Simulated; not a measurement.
# Al2CdSe4 — 27Al NMR of the central transition

Cell: a computed structure from the Materials Project (it need not be an observed phase), atoms as given.

Space group Fd-3m:1 (No. 227); a = 10.8444 Å.

| site | Wyckoff | site symmetry | x | y | z |
| --- | --- | --- | --- | --- | --- |
| Al | 16d | .-3m | 0.1250 | 0.1250 | 0.6250 |
| Cd | 8a | -43m | 0.7500 | 0.7500 | 0.2500 |
| Se | 32e | .3m | 0.6387 | 0.6387 | 0.8613 |

One atom of each set is listed; the run and its k-mesh use a cell of 14 atoms with edges of 7.67, 7.67, 7.67 Å.

Method: Kohn–Sham DFT, r2SCAN, plane waves and PAW, scalar-relativistic, 500 eV cutoff, Γ-centred 5×5×5 k-points, Fermi–Dirac smearing 0.02 eV.

27Al has I = 5/2 and Q = 146.6 mb (Pyykkö 2018); at 7.05 T its Larmor frequency is ν₀ = 78.3 MHz. Only the quadrupole interaction is simulated: positions count from each site's isotropic chemical shift, and J coupling is left out, as are shift anisotropy and dipolar coupling, which fast spinning averages.

(1) What does the 27Al spectrum (fast magic-angle spinning) show for each site?

## Answers

(1) 

| site | first shell | C_Q (MHz) | η | P_Q (MHz) | δ_QIS (ppm) | breadth (kHz) |
| --- | --- | --- | --- | --- | --- | --- |
| Al | 6 Se at 2.57 Å | -1.28 | 0.00 | 1.28 | -1.62 | 0.271 |

δ_QIS = −(ν_Q²/30ν₀²)[I(I+1) − 3/4](1 + η²/3) × 10⁶ ppm with ν_Q = 3|C_Q|/[2I(2I−1)]; it falls as 1/B₀² in ppm, and the breadth as 1/B₀ in kHz.

An axis of threefold or higher order runs through Al, so V_zz lies along it and η is zero.

With these PAW files V_zz is typically within 2 to 3 % of all-electron values, but misses above 10 % occur on Al.

The run took 50 s of wall time (50 s of CPU time) and 1.7 GiB at its peak, on 1 thread of Intel Xeon Platinum 8488C (Sapphire Rapids) (x86_64; 48 cores open to the job, memory cap 2.5 GiB, no GPU), a shared host with a load of 0.7 a core.
